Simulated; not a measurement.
# GaAs (Pmm2) in the unnamed code: notebook

One crystal, GaAs, is run at these levels: HSE06, HSE03, HSEsol; tasks: band structure.

Everything below comes from runs of the unnamed code. Logs are shortened: lines on timing, memory, paths and dates and some standing lists are left out, and cuts for length are marked.

## (1) The crystal as given

It takes space group Pmm2 (No. 25, orthorhombic). The conventional cell has a = 2.675 Å, b = 5.269 Å, c = 2.822 Å, α = 90.00°, β = 90.00°, γ = 90.00°. As (site symmetry mm2) is surrounded by 4 As at 2.68 to 2.82 Å and 2 Ga at 2.82 Å. Ga (site symmetry mm2) has 4 Ga at 2.68 to 2.82 Å and 2 As at 2.82 Å as nearest neighbours.

Measurements of this composition are mostly on another form, of space group No. 216.

## (2) Band structure, HSE06

Contents of input:

```
crystal:
  lattice:
    - [2.675063, 0.0, 0.0]
    - [0.0, 5.269478, 0.0]
    - [0.0, 0.0, 2.8221]
  atoms:
    - { symbol: As, position: [0.0, 0.0, 0.000613] }
    - { symbol: Ga, position: [0.0, 0.5, 0.649387] }
hamiltonian:
  xc: hse06
  pseudopotentials: { kind: paw }
kpoints:
  mp_grid: { grid: [5, 3, 5] }
  band_path:
    path:
      - [[0.0, 0.0, 0.0], [-0.5, 0.0, 0.0], [-0.5, 0.0, -0.5], [0.0, 0.0, -0.5], [0.0, 0.0, 0.0], [0.0, -0.5, 0.0], [-0.5, -0.5, 0.0], [-0.5, -0.5, -0.5], [0.0, -0.5, -0.5], [0.0, -0.5, 0.0]]
      - [[0.0, 0.0, -0.5], [0.0, -0.5, -0.5]]
      - [[-0.5, -0.5, 0.0], [-0.5, 0.0, 0.0]]
      - [[-0.5, 0.0, -0.5], [-0.5, -0.5, -0.5]]
    npoints: 4
scf:
  occupations: { method: fermi_dirac, width: 0.05 }
  n_extra_bands: 6
output:
  forces: true
  stress: true
  eigenvalues: true
  fatbands: false
```

Potentials or basis: unnamed-code PAW.

The program printed:

```text
Warning: output.stress: scf.convergence.dr2_threshold = 1e-7 eV (the SCF's general default) is looser than the 2e-10 eV advised for a printed stress (1e-10 eV for each atom of the cell: 2). What an SCF threshold leaves in a stress goes as its square root, and in the free energy as the threshold itself, and one threshold admits the most on a small cell: of the crystals measured, under no hybrid functional and no lock of the moments, on runs that ended without the residual-converged pass, on stresses that held no estimate of that error, the worst erred by over 100 MPa in a component at 1e-7 eV an atom and by under 5 at 1e-10. Set scf.convergence.dr2_threshold to 2e-10 eV or tighter. The threshold is an SCF's pass mark: one that does not reach it within its budget of iterations ends unconverged, or closes short of it on a stop that the run arms, and scf.convergence.dr2_threshold's page says what that costs each kind of run
Warning: output.stress: scf.exx.energy_threshold = 1e-6 eV is looser than the 2e-8 eV advised for a stress under a hybrid functional (1e-8 eV for each atom of the cell: 2). Every SCF of the exchange loop can meet its threshold on dr2 while the loop round them stops early: no threshold on dr2 bounds what that leaves in the stress. Set scf.exx.energy_threshold to 2e-8 eV or tighter. The threshold is the loop's pass mark: a loop that does not reach it within its budget of cycles ends unconverged, and scf.exx.energy_threshold's page has the law
scf.n_extra_bands = 6 over 14 filled bands (N_el = 28.0): the run solves 20 bands
GPUs: using 1 of 1 available (devices: 1).
Engine: dft, x86_64-unknown-linux-gnu
Pseudopotentials: kind: paw
Pseudopotential: As, paw, valence charge 15, recommended cutoff 420 eV (normal), As.paw
Pseudopotential: Ga, paw, valence charge 13, recommended cutoff 420 eV (normal), Ga.paw
Functional definition: HSE06
  parameter a = 0.25
  parameter omega = 0.11/bohr
  exchange = pbe_x - a*pbe_x_sr(omega) + a*exact_x_sr(omega)
  correlation = pbe_c
device memory: the entry about to start is reckoned to put 0.5 GiB on a device that reports 59.6 GiB free (of which the cap on the GPU budget leaves the run 18.0 GiB)
GPU FFT provider: cuFFT
GPU libraries: cuBLAS 13.8.2, cuFFT 12.4.0, cuSOLVER 12.3.4
Crystal: 2 atoms, lattice volume = 39.781 Å³
Basis set: ecut = 420 eV, 785 PW (Γ), exchange–correlation on 36×72×40 points (8 copies of the dense FFT grid, shifted against one another)
Bands: 20, of which v1, the nominal top of the filled ones, is band 14 counted from 1 (13 counted from 0)
Symmetry: 4 space group operations
Space group: Pmm2 (ITA 25), of the structure as read, at distance tolerance 3.4e-5 Å
k-points: 18 of 75 (time reversal used)
Non-local potential: As, projectors of the file, l = 0: 2, l = 1: 2, l = 2: 3, l = 3: 1
Non-local potential: Ga, projectors of the file, l = 0: 2, l = 1: 2, l = 2: 3, l = 3: 1
PAW form: soft (Blöchl's): semilocal exchange-correlation on the pseudo side does not see the compensation charge
PAW frozen core: As, regenerated for the run's functional, and the local potential with it (the file was generated under x = pbe(κ = 0.804, μ = 0.2195149727645171), c = pbe(β = 0.06672455060314922))
PAW frozen core: Ga, regenerated for the run's functional, and the local potential with it (the file was generated under x = pbe(κ = 0.804, μ = 0.2195149727645171), c = pbe(β = 0.06672455060314922))
PAW one-centre angular grid: As, 590 points (default); XC on 64 Gauss nodes
PAW one-centre angular grid: Ga, 590 points (default); XC on 64 Gauss nodes
Initial density: superposition of atomic densities (neutral atoms: chi_scale 0, normalization atom), corrected by the library's trained network
Initial wavefunctions: pseudopotential atomic-orbital guess
GPU buffer pool allocated for 12960 grid points (all kernels)
GPU transforms: local potential and band sums: pruned to the plane-wave sphere, on 18×36×20
Functional: x = pbe(κ = 0.804, μ = 0.2195149727645171), c = pbe(β = 0.06672455060314922), warm-up for x = pbe(κ = 0.804, μ = 0.2195149727645171) + 0.25 (exact − pbe) at short range (hse, ω = 0.20786987370883472 Å⁻¹), c = pbe(β = 0.06672455060314922); HSE06 as pw.x's `hse` composes it (authors' and Libxc's form: `xc: wpbeh`)
SCF iter   1: F=—  HF=-8638.816857 eV  |F-HF|=—  |Δ(HF+E_count)|=         —  Δρ=5.48e-3  dr2=2.86e-2  ethr=1.77e-3  ⟨swp⟩=7.7  Hψ=1479  notcnv=0
preconditioner: auto → Kerker (q_TF=auto, 2.573 Å⁻¹)  [metal: Δε(μ)=0.104 eV  Ē_g=16.928 eV  σ=0.050 eV  W_gap=0.40  n_scr=12 (ndim 8)  ℏωp=25.0 eV  f_vac=0.000  D(μ)=2.59/eV (n_scr^D=28)]
SCF iter   2: F=—  HF=-8638.812223 eV  |F-HF|=—  |Δ(HF+E_count)|=   4.63e-3  Δρ=3.40e-3  dr2=7.59e-3  ethr=1.02e-4  ⟨swp⟩=3.1  Hψ=681  notcnv=0  defer=3
SCF iter   3: F=—  HF=-8638.810242 eV  |F-HF|=—  |Δ(HF+E_count)|=   1.98e-3  Δρ=1.01e-3  dr2=9.52e-4  ethr=2.71e-5  ⟨swp⟩=3.3  Hψ=754  notcnv=0  defer=1
iter 4 solved again at ethr=2.49e-7 eV; its pass at ethr=3.40e-6 eV (dr2=6.97e-5 eV) is discarded
SCF iter   4: F=—  HF=-8638.809893 eV  |F-HF|=—  |Δ(HF+E_count)|=   3.50e-4  Δρ=3.99e-4  dr2=6.93e-5  ethr=2.49e-7  ⟨swp⟩=2.0  Hψ=1501  notcnv=0
SCF iter   5: F=—  HF=-8638.809895 eV  |F-HF|=—  |Δ(HF+E_count)|=   2.46e-6  Δρ=1.78e-4  dr2=1.04e-5  ethr=2.47e-7  ⟨swp⟩=3.0  Hψ=710  notcnv=0
SCF iter   6: F=—  HF=-8638.809897 eV  |F-HF|=—  |Δ(HF+E_count)|=   1.65e-6  Δρ=7.45e-5  dr2=2.14e-6  ethr=3.73e-8  ⟨swp⟩=3.0  Hψ=832  notcnv=0
SCF iter   7: F=—  HF=-8638.809897 eV  |F-HF|=—  |Δ(HF+E_count)|=   2.52e-7  Δρ=2.00e-5  dr2=1.66e-7  ethr=7.64e-9  ⟨swp⟩=3.0  Hψ=780  notcnv=0
SCF iter   8: F=—  HF=-8638.809897 eV  |F-HF|=—  |Δ(HF+E_count)|=   5.05e-8  Δρ=5.28e-6  dr2=1.25e-8  ethr=5.93e-10  ⟨swp⟩=3.4  Hψ=703  notcnv=0
SCF iter   9: F=-8638.809897 eV  HF=-8638.809897 eV  |F-HF|=1.46e-11  |Δ(HF+E_count)|=   3.16e-9  Δρ=1.05e-6  dr2=5.01e-10  ethr=4.45e-11  ⟨swp⟩=3.8  Hψ=722  notcnv=0
SCF 1 converged in 9 iterations: F = -8638.809897 eV  dr2 = 5.01e-10
device memory: the entry about to start is reckoned to put 1.1 GiB on a device that reports 65.4 GiB free (of which the cap on the GPU budget leaves the run 18.0 GiB)
GPU FFT provider: cuFFT
GPU libraries: cuBLAS 13.8.2, cuFFT 12.4.0, cuSOLVER 12.3.4
Initial density: handed on by an earlier stage of this run
Initial wavefunctions: those handed on with the density
GPU buffer pool allocated for 12960 grid points (all kernels)
GPU transforms: local potential and band sums: pruned to the plane-wave sphere, on 18×36×20
Functional: x = pbe(κ = 0.804, μ = 0.2195149727645171) + 0.25 (exact − pbe) at short range (hse, ω = 0.20786987370883472 Å⁻¹), c = pbe(β = 0.06672455060314922); HSE06 as pw.x's `hse` composes it (authors' and Libxc's form: `xc: wpbeh`)
Exchange kernel: α = 0.2500, screened, ω = 0.2079 Å⁻¹, Wigner–Seitz truncation, v(0) = 1019.9778 eV·Å³, q-mesh 5×3×5, nearest image of the exchange supercell L = 13.38 Å, pair-density grid 12×24×15, without the augmentation charges, whose exchange is taken in its separable form by FFT convolution over the k-point mesh (sized by the pseudopotential files, 18×36×20 at the most), smooth part of the exact exchange by density-matrix convolution in up to 1.44 GiB of GPU memory as planned if the GPU has room (build and FFT work areas not counted)
Frozen-core exchange: fock
iter 1 solved again at ethr=7.53e-5 eV; its pass at ethr=1.00e-1 eV (dr2=2.11e-2 eV) is discarded
SCF iter   1: F=—  HF=-8640.270372 eV  |F-HF|=—  |Δ(HF+E_count)|=         —  Δρ=1.34e-2  dr2=3.27e-2  ethr=7.53e-5  ⟨swp⟩=4.2  Hψ=1979  notcnv=0
eigensolver tolerance schedule calibrated: the retry pair's looser diagonalisation under-reported the residual by θ = 0.32 (0.10/decade); ethr = c·dr2/N_el runs at the constant in force after the calibration composes with the one it found (an armed cap, an earlier calibration), c = 9.5e-2
preconditioner: auto → none  [insulator: Δε(μ)=0.154 eV  Ē_g=19.686 eV  σ=0.050 eV  W_gap=0.56  n_scr=12 (ndim 8)  ℏωp=25.0 eV  f_vac=0.000  D(μ)=1.54/eV (n_scr^D=16)]
SCF iter   2: F=—  HF=-8640.256312 eV  |F-HF|=—  |Δ(HF+E_count)|=   1.41e-2  Δρ=4.61e-3  dr2=5.25e-3  ethr=7.53e-5  ⟨swp⟩=3.7  Hψ=1098  notcnv=0
preconditioner: auto → Kerker (q_TF=auto, 2.573 Å⁻¹)  [metal: Δε(μ)=0.091 eV  Ē_g=19.517 eV  σ=0.050 eV  W_gap=0.39  n_scr=12 (ndim 8)  ℏωp=25.0 eV  f_vac=0.000  D(μ)=1.91/eV (n_scr^D=16)]
SCF iter   3: F=—  HF=-8640.258093 eV  |F-HF|=—  |Δ(HF+E_count)|=   1.78e-3  Δρ=2.89e-3  dr2=4.85e-3  ethr=1.59e-5  ⟨swp⟩=2.4  Hψ=626  notcnv=0
SCF iter   4: F=—  HF=-8640.257099 eV  |F-HF|=—  |Δ(HF+E_count)|=   9.94e-4  Δρ=1.04e-3  dr2=1.29e-3  ethr=1.59e-5  ⟨swp⟩=3.1  Hψ=765  notcnv=0
SCF iter   5: F=—  HF=-8640.257352 eV  |F-HF|=—  |Δ(HF+E_count)|=   2.53e-4  Δρ=7.58e-4  dr2=8.22e-4  ethr=2.76e-6  ⟨swp⟩=2.0  Hψ=614  notcnv=0
SCF iter   6: F=—  HF=-8640.257200 eV  |F-HF|=—  |Δ(HF+E_count)|=   1.52e-4  Δρ=2.58e-4  dr2=1.11e-4  ethr=2.52e-6  ⟨swp⟩=2.1  Hψ=615  notcnv=0
SCF iter   7: F=-8640.257165 eV  HF=-8640.257169 eV  |F-HF|=3.44e-6  |Δ(HF+E_count)|=   3.08e-5  Δρ=6.67e-5  dr2=2.83e-6  ethr=3.52e-7  ⟨swp⟩=3.0  Hψ=724  notcnv=0
SCF 2 stopped early in 7 iterations: F = -8640.257165 eV  dr2 = 2.83e-6
  Residual-converged pass: ⟨swp⟩=4.0  Hψ=1090  notcnv=0  max |occ|·‖R‖ = 5.5e-6 eV (tolerance 6.7e-6 eV)  dr2=2.97e-6  dr2_onsite=2.09e-6  max |Δocc| = 2.0e-7
hybrid outer 1: dexx = +1.004e-2 eV, tail = 6.88e-5 eV
GPU FFT provider: cuFFT
GPU libraries: cuBLAS 13.8.2, cuFFT 12.4.0, cuSOLVER 12.3.4
GPU buffer pool allocated for 12960 grid points (all kernels)
GPU transforms: local potential and band sums: pruned to the plane-wave sphere, on 18×36×20
Exchange kernel: α = 0.2500, screened, ω = 0.2079 Å⁻¹, Wigner–Seitz truncation, v(0) = 1019.9778 eV·Å³, q-mesh 5×3×5, nearest image of the exchange supercell L = 13.38 Å, pair-density grid 12×24×15, without the augmentation charges, whose exchange is taken in its separable form by FFT convolution over the k-point mesh (sized by the pseudopotential files, 18×36×20 at the most), smooth part of the exact exchange by density-matrix convolution in up to 1.44 GiB of GPU memory as planned if the GPU has room (build and FFT work areas not counted)
Frozen-core exchange: fock
SCF iter   1: F=—  HF=-8640.257182 eV  |F-HF|=—  |Δ(HF+E_count)|=         —  Δρ=9.63e-5  dr2=1.04e-5  ethr=1.23e-6  ⟨swp⟩=4.6  Hψ=872  notcnv=0
preconditioner: auto → Kerker (q_TF=auto, 2.573 Å⁻¹)  [metal: Δε(μ)=0.095 eV  Ē_g=19.523 eV  σ=0.050 eV  W_gap=0.39  n_scr=12 (ndim 8)  ℏωp=25.0 eV  f_vac=0.000  D(μ)=1.81/eV (n_scr^D=16)]
SCF iter   2: F=—  HF=-8640.257184 eV  |F-HF|=—  |Δ(HF+E_count)|=   2.00e-6  Δρ=8.83e-5  dr2=1.32e-5  ethr=3.32e-8  ⟨swp⟩=4.0  Hψ=795  notcnv=0
SCF iter   3: F=—  HF=-8640.257183 eV  |F-HF|=—  |Δ(HF+E_count)|=   1.38e-6  Δρ=6.19e-5  dr2=6.97e-6  ethr=3.32e-8  ⟨swp⟩=2.0  Hψ=614  notcnv=0
SCF iter   4: F=—  HF=-8640.257182 eV  |F-HF|=—  |Δ(HF+E_count)|=   3.57e-7  Δρ=3.08e-5  dr2=1.32e-6  ethr=2.48e-8  ⟨swp⟩=2.8  Hψ=638  notcnv=0
SCF iter   5: F=—  HF=-8640.257182 eV  |F-HF|=—  |Δ(HF+E_count)|=   3.25e-8  Δρ=1.25e-5  dr2=1.72e-7  ethr=3.53e-9  ⟨swp⟩=2.7  Hψ=633  notcnv=0  defer=2
SCF iter   6: F=—  HF=-8640.257182 eV  |F-HF|=—  |Δ(HF+E_count)|=   3.19e-8  Δρ=3.29e-6  dr2=4.66e-9  ethr=5.02e-10  ⟨swp⟩=3.4  Hψ=838  notcnv=0
SCF iter   7: F=-8640.257182 eV  HF=-8640.257182 eV  |F-HF|=8.20e-10  |Δ(HF+E_count)|=   2.77e-9  Δρ=1.55e-6  dr2=7.17e-10  ethr=1.57e-11  ⟨swp⟩=4.4  Hψ=1107  notcnv=0
SCF 3 converged in 7 iterations: F = -8640.257182 eV  dr2 = 7.17e-10
  Residual-converged pass: ⟨swp⟩=3.0  Hψ=672  notcnv=0  max |occ|·‖R‖ = 2.6e-7 eV (tolerance 2.7e-7 eV)  dr2=7.17e-10  dr2_onsite=2.91e-10  max |Δocc| = 2.3e-13
hybrid outer 2: dexx = +8.359e-7 eV, tail = 2.83e-8 eV, Δε = 3.32e-3 eV (about 1.08e-4 eV left of the loop's levels), ΔF = 3.39e-4 eV/Å (tail 1.72e-4)
device memory: the entry about to start is reckoned to put 0.4 GiB on a device that reports 59.7 GiB free (of which the cap on the GPU budget leaves the run 18.0 GiB)
NSCF: frozen V_eff on 52 k-points, pencils in batches of 32, up to order 88
hybrid SCF converged: 2 outer / 14 inner (+9 warm-up), last move |dexx| = 8.36e-7 eV, tail = 2.83e-8 eV
Stability not checked: this state was not tested for a lower state beside it, because the functional holds exact exchange (a hybrid, or Hartree-Fock), whose exchange loop this test does not read (fock_operator; see scf.lower_state_search)
Free energy (F): -8640.257182 eV
Frozen-core exchange: fock
Harris-Foulkes:  -8640.257182 eV  (|F-HF|=8.20e-10)
Internal energy: -8640.243609 eV  (E = F + TS)
E sigma→0 (E₀):  -8640.250395 eV
Entropy (-TS):   -0.013573 eV (-6.787 meV/atom)
Fermi energy:    10.312047 eV
--- Per-component energies (eV) ---
  E_band       = -339.968621
  E_kinetic    = 214.543760
  E_local      = -3402.992069  (includes V_loc(G=0)·N_el)
  E_nonlocal   = -247.300596
  E_hartree    = 1743.820081
  E_xc         = -119.183377
  E_vxc        = -109.546771  (∫ρ·V_xc dr)
  E_exx        = -108.584074  (= α·E_x^exact, valence–valence)
  E_paw        = -3742.742130  (= ΣΔE_a)
  E_vpaw       = -65.146746  (= ΣTr[D̂ρ^β])
  E_aug_tail   = -0.000117  (compensation charges beyond the density's cutoff)
  E_ewald      = -2977.157089
  E_core_change = -0.647998  (= ΣΔE_core)
  E_smearing   = -0.013573  (= −TS)
  E_closure    = -0.000000  (closes the sum)
  Σ components = -8640.257182   (vs F -8640.257182, Δ=0.00e0)
--- Forces (eV/Å), atoms counted from 1 ---
  atom   1  As     0.00000000     0.00000000    -0.05556441
  atom   2  Ga     0.00000000     0.00000000     0.05543948
  max |Σ_I F_I| component: 1.25e-4 eV/Å
--- Stress (GPa, compression-positive) ---
      -14.036992       0.000000       0.000000
        0.000000      -5.136856       0.000000
        0.000000       0.000000       8.791961
  P = ⅓ Tr σ = -3.4606 GPa (-34.606 kbar)
--- Band table (eV; the first three rows and the last of 18) ---
  k-point 0: bands = ["-29.7546", "-29.6385", "-29.6294", "-29.6124", "-29.5787", "-7.9080", "-7.7924", "-7.5809", "-7.4824", "-7.4428", "-5.2490", "1.5097", "3.8455", "14.3670", "16.5561", "17.9642", "18.5689", "20.9038", "22.2039", "22.9469"]
  k-point 1: bands = ["-29.7465", "-29.6444", "-29.6289", "-29.5985", "-29.5858", "-7.8609", "-7.7224", "-7.6352", "-7.4786", "-7.4754", "-4.5204", "2.2713", "4.6901", "9.2128", "15.3700", "16.6777", "17.1397", "21.6585", "21.9659", "23.6502"]
  k-point 2: bands = ["-29.7361", "-29.6538", "-29.6281", "-29.5972", "-29.5735", "-7.8224", "-7.7203", "-7.5780", "-7.5279", "-7.4725", "-2.6410", "3.1670", "5.6650", "6.8719", "9.6888", "12.6045", "18.4010", "22.8408", "23.7848", "24.9370"]
  k-point 17: bands = ["-29.6869", "-29.6589", "-29.6390", "-29.5935", "-29.5705", "-7.7404", "-7.6890", "-7.6484", "-7.5662", "-7.3687", "0.7636", "6.4033", "6.8407", "7.3795", "10.3201", "12.4391", "14.2352", "15.5187", "17.5153", "17.9655"]
```

Wall time 33 s (1 × NVIDIA H100 80GB HBM3 with 2 threads of AMD EPYC 7R13 (Zen 3), shared host); peak memory 1.8 GiB.

What came out:

```
Free energy            : -8640.2572 eV
Pressure               : -3.5 GPa
Largest force          : 0.056 eV/Å
Band gap on the k mesh : none (metal or under the smearing width)
```

Forces in eV/Å, atoms in the order of the input:
```
As   0.000  0.000 -0.056
Ga   0.000  0.000  0.055
```

Levels at the corners of the path, in eV from the Fermi level:
| point | band 11 | band 12 | band 13 | band 14 | band 15 | band 16 | band 17 | band 18 |
| --- | --- | --- | --- | --- | --- | --- | --- | --- |
| Γ | -15.56 | -8.80 | -6.47 | 4.05 | 6.24 | 7.65 | 8.26 | 10.59 |
| X | -11.54 | -7.07 | -3.31 | -2.96 | -2.08 | 3.67 | 6.95 | 11.08 |
| S | -8.18 | -4.38 | -4.02 | 0.00 | 0.45 | 1.57 | 2.06 | 4.70 |
| Y | -12.38 | -7.82 | -3.61 | -2.73 | -2.41 | 1.28 | 8.38 | 13.24 |
| Γ | -15.56 | -8.80 | -6.47 | 4.05 | 6.24 | 7.65 | 8.26 | 10.59 |
| Z | -15.28 | -10.99 | -0.94 | 0.73 | 4.21 | 6.44 | 9.32 | 9.35 |
| U | -11.37 | -6.62 | -6.14 | -3.53 | 3.10 | 4.91 | 7.08 | 8.24 |
| R | -7.99 | -4.26 | -3.69 | -1.89 | 0.09 | 0.18 | 3.64 | 4.70 |
| T | -12.18 | -6.96 | -6.39 | -4.72 | 2.56 | 4.79 | 7.97 | 8.13 |
| Z | -15.28 | -10.99 | -0.94 | 0.73 | 4.21 | 6.44 | 9.32 | 9.35 |
| Y | -12.38 | -7.82 | -3.61 | -2.73 | -2.41 | 1.28 | 8.38 | 13.24 |
| T | -12.18 | -6.96 | -6.39 | -4.72 | 2.56 | 4.79 | 7.97 | 8.13 |
| U | -11.37 | -6.62 | -6.14 | -3.53 | 3.10 | 4.91 | 7.08 | 8.24 |
| X | -11.54 | -7.07 | -3.31 | -2.96 | -2.08 | 3.67 | 6.95 | 11.08 |
| S | -8.18 | -4.38 | -4.02 | 0.00 | 0.45 | 1.57 | 2.06 | 4.70 |
| R | -7.99 | -4.26 | -3.69 | -1.89 | 0.09 | 0.18 | 3.64 | 4.70 |

Caveat: the k mesh is coarse (spacing up to 0.47 Å⁻¹), so the values aren't converged, least of all with exact exchange; the PAW data sets come from PBE, with cores solved anew for the run's functional, which leaves a small shift of forces and pressure; the thresholds are loose for stress.

## (3) Band structure, HSE03

Changes to input since step 2:

```diff
@@ -9,3 +9,3 @@
 hamiltonian:
-  xc: hse06
+  xc: { exchange: pbe, correlation: pbe, exx: { coeff: 0.25, omega: 0.3 } }
   pseudopotentials: { kind: paw }
```

Potentials or basis: unnamed-code PAW.

It took 39 s on 1 × NVIDIA H100 80GB HBM3 with 2 threads of AMD EPYC 7R13 (Zen 3), shared host; peak memory 1.8 GiB.

Results (log left out):

```yaml
Free_energy: -8640.2657 eV
Pressure: -3.1 GPa
Largest_force: 0.054 eV/Å
Band_gap_on_the_k_mesh: none (metal or under the smearing width)
```

Forces on the atoms (eV/Å):
```
As   0.000  0.000 -0.054
Ga   0.000  0.000  0.054
```

Stress tensor (GPa, compression positive):
```
-13.29   0.00   0.00
  0.00  -4.52   0.00
  0.00   0.00   8.60
```

Levels at the corners of the path, in eV from the Fermi level:
```csv
point,band 12,band 13,band 14,band 15,band 16,band 17
Γ,-8.62,-6.30,3.96,6.05,7.49,8.13
X,-6.93,-3.29,-2.88,-2.03,3.57,6.76
S,-4.28,-3.93,-0.01,0.46,1.51,1.98
Y,-7.64,-3.53,-2.67,-2.35,1.20,8.17
Γ,-8.62,-6.30,3.96,6.05,7.49,8.13
Z,-10.79,-0.91,0.69,4.11,6.24,9.16
U,-6.50,-6.00,-3.42,2.97,4.77,6.89
R,-4.16,-3.60,-1.83,0.09,0.13,3.53
T,-6.80,-6.24,-4.58,2.44,4.66,7.84
Z,-10.79,-0.91,0.69,4.11,6.24,9.16
Y,-7.64,-3.53,-2.67,-2.35,1.20,8.17
T,-6.80,-6.24,-4.58,2.44,4.66,7.84
U,-6.50,-6.00,-3.42,2.97,4.77,6.89
X,-6.93,-3.29,-2.88,-2.03,3.57,6.76
S,-4.28,-3.93,-0.01,0.46,1.51,1.98
R,-4.16,-3.60,-1.83,0.09,0.13,3.53
```

Caveat: the k mesh is coarse (spacing up to 0.47 Å⁻¹), so the values aren't converged, least of all with exact exchange; the PAW data sets come from PBE, with cores solved anew for the run's functional, which leaves a small shift of forces and pressure; the thresholds are loose for stress.

(Continued in part 2 of 2.)
